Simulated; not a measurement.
A plane-wave DFT run (scalar-relativistic PAW potentials unless the input names others): input and command.

```yaml
crystal:
  lattice:
    - [6.3777003498, -6.3777003498, -6.3777003498]
    - [-6.3777003498, 6.3777003498, -6.3777003498]
    - [6.3777003498, 6.3777003498, 6.3777003498]
  atoms:
    - { symbol: Ca, position: [0.0, 0.25, 0.75] }
    - { symbol: K, position: [0.0, -0.0002544465, 0.0002544465] }
    - { symbol: K, position: [0.7497455535, 0.5002544465, 0.75] }
    - { symbol: K, position: [0.0, 0.75, 0.25] }
    - { symbol: K, position: [0.7497455535, 0.25, 0.0002544465] }
    - { symbol: K, position: [0.0, 0.5002544465, 0.4997455535] }
    - { symbol: K, position: [0.7497455535, -0.0002544465, 0.2494911069] }
    - { symbol: K, position: [0.5, 0.75, 0.75] }
    - { symbol: K, position: [0.5005088931, 0.5002544465, 0.0002544465] }
    - { symbol: K, position: [0.7497455535, 0.7494911069, 0.4997455535] }
    - { symbol: K, position: [0.2502544465, -0.0002544465, 0.75] }
    - { symbol: K, position: [0.5, 0.25, 0.25] }
    - { symbol: K, position: [0.4994911069, -0.0002544465, 0.4997455535] }
    - { symbol: K, position: [0.2502544465, 0.7505088931, 0.0002544465] }
    - { symbol: K, position: [0.2502544465, 0.5002544465, 0.2505088931] }
    - { symbol: K, position: [0.2502544465, 0.25, 0.4997455535] }
    - { symbol: Cl, position: [0.7786826831, 0.25, 0.5286826831] }
    - { symbol: Cl, position: [0.7786826831, 0.0286826831, 0.75] }
    - { symbol: Cl, position: [0.5, 0.5, 0.5] }
    - { symbol: Cl, position: [0.75, 0.75, 0.0] }
    - { symbol: Cl, position: [0.5, 0.25, 0.75] }
    - { symbol: Cl, position: [0.75, 0.5, 0.25] }
    - { symbol: Cl, position: [0.5, 0.0, 0.0] }
    - { symbol: Cl, position: [0.25, 0.75, 0.5] }
    - { symbol: Cl, position: [0.2213173169, 0.4713173169, 0.75] }
    - { symbol: Cl, position: [0.5, 0.75, 0.25] }
    - { symbol: Cl, position: [0.0, 0.0286826831, 0.5286826831] }
    - { symbol: Cl, position: [0.2213173169, 0.25, -0.0286826831] }
    - { symbol: Cl, position: [0.25, 0.0, 0.25] }
    - { symbol: Cl, position: [0.0, 0.75, 0.75] }
    - { symbol: Cl, position: [0.0, 0.4713173169, -0.0286826831] }
    - { symbol: Cl, position: [0.0, 0.25, 0.25] }
  host:
    lattice:
      - [0.0, 3.1888501749, 3.1888501749]
      - [3.1888501749, 0.0, 3.1888501749]
      - [3.1888501749, 3.1888501749, 0.0]
    atoms:
      - { symbol: K, position: [0.0, 0.0, 0.0] }
      - { symbol: Cl, position: [0.5, 0.5, 0.5] }
total_charge: 1
basis:
  ecutwfc: 420
  xc_grid: 2
kpoints:
  mp_grid: { grid: [2, 2, 2], shift: [0.5, 0.5, 0.5] }
hamiltonian:
  xc: pbe
scf:
  occupations: { method: gaussian, width: 0.01 }
  convergence: { dr2_threshold: 1.0e-14 }
  max_iter: 60
output:
  forces: true
  eigenvalues: true
```

```bash
dft run input.yaml --threads 4 --pin off --max-ram 6144MiB --backend cpu --events-out ev --progress --plain --runs-dir out
```

Abridged log:
```
Basis set: ecut = 420 eV, 20377 PW (Γ), exchange–correlation on 150×150×150 points (8 copies of the dense FFT grid, shifted against one another)
Bands: 160, of which v1, the nominal top of the filled ones, is band 128 counted from 1 (127 counted from 0)
Symmetry: 48 space group operations
k-points: 2 of 8
SCF iter   1: F=—  HF=-42223.609297 eV  |F-HF|=—  |Δ(HF+E_count)|=         —  Δρ=3.55e-3  dr2=1.70e-1  ethr=1.77e-3  ⟨swp⟩=10.5  Hψ=1679  notcnv=0  defer=5
SCF iter   2: F=—  HF=-42223.548699 eV  |F-HF|=—  |Δ(HF+E_count)|=   6.06e-2  Δρ=1.18e-3  dr2=2.89e-2  ethr=6.64e-5  ⟨swp⟩=3.0  Hψ=610  notcnv=0  defer=52
SCF iter   3: F=—  HF=-42223.539927 eV  |F-HF|=—  |Δ(HF+E_count)|=   8.77e-3  Δρ=3.88e-4  dr2=2.08e-3  ethr=1.13e-5  ⟨swp⟩=4.0  Hψ=551  notcnv=0  defer=28
automatic band count: iteration 3 solves 148 bands in place of 160: the levels show a gap, and the empty bands left out lie too high to hold charge; the band table lists the bands solved (type scf.n_extra_bands for more)
SCF iter   4: F=—  HF=-42223.540800 eV  |F-HF|=—  |Δ(HF+E_count)|=   8.73e-4  Δρ=1.37e-4  dr2=3.33e-4  ethr=8.13e-7  ⟨swp⟩=2.0  Hψ=504  notcnv=0  defer=28
SCF iter   5: F=—  HF=-42223.540976 eV  |F-HF|=—  |Δ(HF+E_count)|=   1.76e-4  Δρ=3.12e-5  dr2=1.34e-5  ethr=1.30e-7  ⟨swp⟩=2.0  Hψ=504  notcnv=0  defer=28
SCF iter   6: F=—  HF=-42223.542019 eV  |F-HF|=—  |Δ(HF+E_count)|=   1.04e-3  Δρ=8.35e-6  dr2=1.12e-6  ethr=5.25e-9  ⟨swp⟩=2.0  Hψ=520  notcnv=0  defer=28
SCF iter   7: F=—  HF=-42223.542022 eV  |F-HF|=—  |Δ(HF+E_count)|=   3.13e-6  Δρ=2.63e-6  dr2=1.20e-7  ethr=4.37e-10  ⟨swp⟩=2.0  Hψ=524  notcnv=0  defer=28
SCF iter   8: F=—  HF=-42223.542022 eV  |F-HF|=—  |Δ(HF+E_count)|=   4.41e-8  Δρ=5.93e-7  dr2=4.66e-9  ethr=4.67e-11  ⟨swp⟩=2.0  Hψ=433  notcnv=0  defer=28
SCF iter   9: F=—  HF=-42223.542022 eV  |F-HF|=—  |Δ(HF+E_count)|=   1.17e-8  Δρ=1.19e-7  dr2=1.83e-10  ethr=1.82e-12  ⟨swp⟩=2.0  Hψ=486  notcnv=0  defer=28
SCF iter  10: F=—  HF=-42223.542022 eV  |F-HF|=—  |Δ(HF+E_count)|=  2.18e-10  Δρ=3.41e-8  dr2=1.66e-11  ethr=7.13e-14 (applied; sched 1.00e-12)  ⟨swp⟩=2.0  Hψ=524  notcnv=0  defer=28
SCF iter  11: F=—  HF=-42223.542022 eV  |F-HF|=—  |Δ(HF+E_count)|=  1.46e-11  Δρ=1.08e-8  dr2=1.68e-12  ethr=6.50e-15 (applied; sched 1.00e-12)  ⟨swp⟩=2.0  Hψ=524  notcnv=0  defer=28
SCF iter  12: F=—  HF=-42223.542022 eV  |F-HF|=—  |Δ(HF+E_count)|=  1.46e-11  Δρ=2.64e-9  dr2=8.44e-14  ethr=6.57e-16 (applied; sched 1.00e-12)  ⟨swp⟩=2.0  Hψ=486  notcnv=0  defer=28
SCF iter  13: F=-42223.542022 eV  HF=-42223.542022 eV  |F-HF|=1.46e-11  |Δ(HF+E_count)|=    0.00e0  Δρ=5.32e-10  dr2=4.81e-15  ethr=1.00e-12  ⟨swp⟩=11.5  Hψ=1343  notcnv=0
SCF 1 converged in 13 iterations: F = -42223.542022 eV  dr2 = 4.81e-15
SCF converged after 13 iterations
Free energy (F): -42223.542022 eV
Harris-Foulkes:  -42223.542022 eV  (|F-HF|=1.46e-11)
Internal energy: -42223.542022 eV  (E = F + TS)
E sigma→0 (E₀):  -42223.542022 eV
Fermi energy:    3.360634 eV
--- Forces (eV/Å), atoms counted from 1 ---
  atom   1  Ca     0.00000000     0.00000000     0.00000000
  atom   2  K     -0.00044383     0.00000000    -0.00044383
  atom   3  K      0.00044383    -0.00044383     0.00000000
  atom   4  K      0.00000000     0.00000000     0.00000000
  atom   5  K      0.00000000    -0.00044383    -0.00044383
  atom   6  K      0.00044383     0.00000000     0.00044383
  atom   7  K      0.00044383     0.00044383     0.00000000
  atom   8  K      0.00000000     0.00000000     0.00000000
  atom   9  K     -0.00044383     0.00000000     0.00044383
  atom  10  K      0.00000000     0.00044383    -0.00044383
  atom  11  K     -0.00044383     0.00044383     0.00000000
  atom  12  K      0.00000000     0.00000000     0.00000000
  atom  13  K      0.00044383     0.00000000    -0.00044383
  atom  14  K      0.00000000    -0.00044383     0.00044383
  atom  15  K     -0.00044383    -0.00044383     0.00000000
  atom  16  K      0.00000000     0.00044383     0.00044383
  atom  17  Cl    -0.00283495     0.00000000     0.00000000
  atom  18  Cl     0.00000000     0.00000000     0.00283495
  atom  19  Cl     0.00000000     0.00000000     0.00000000
  atom  20  Cl     0.00000000     0.00000000     0.00000000
  atom  21  Cl     0.00000000     0.00000000     0.00000000
  atom  22  Cl     0.00000000     0.00000000     0.00000000
  atom  23  Cl     0.00000000     0.00000000     0.00000000
  atom  24  Cl     0.00000000     0.00000000     0.00000000
  atom  25  Cl     0.00000000     0.00000000    -0.00283495
  atom  26  Cl     0.00000000     0.00000000     0.00000000
  atom  27  Cl     0.00000000    -0.00283495     0.00000000
  atom  28  Cl     0.00283495     0.00000000     0.00000000
  atom  29  Cl     0.00000000     0.00000000     0.00000000
  atom  30  Cl     0.00000000     0.00000000     0.00000000
  atom  31  Cl     0.00000000     0.00283495     0.00000000
  atom  32  Cl     0.00000000     0.00000000     0.00000000
```

One setting here is needlessly strict: a threshold far tighter than needed (scf.convergence.dr2_threshold: not typed → 1e-14). It leaves the result as it was and can only cost iterations: the run converged in 13 SCF iterations with an energy at zero smearing within 0.01 meV/atom of the reference's, largest force 0.003 eV/Å, gap on the mesh 5.41 eV. A reference run on usual settings, whose relaxation ended at this geometry, converged, and the end of its own relaxation has largest force 0.003 eV/Å, gap on the mesh 5.41 eV.

It took 9.9 s on 4 threads of Arm Neoverse V1, with other jobs on the host, peak memory 1.8 GiB.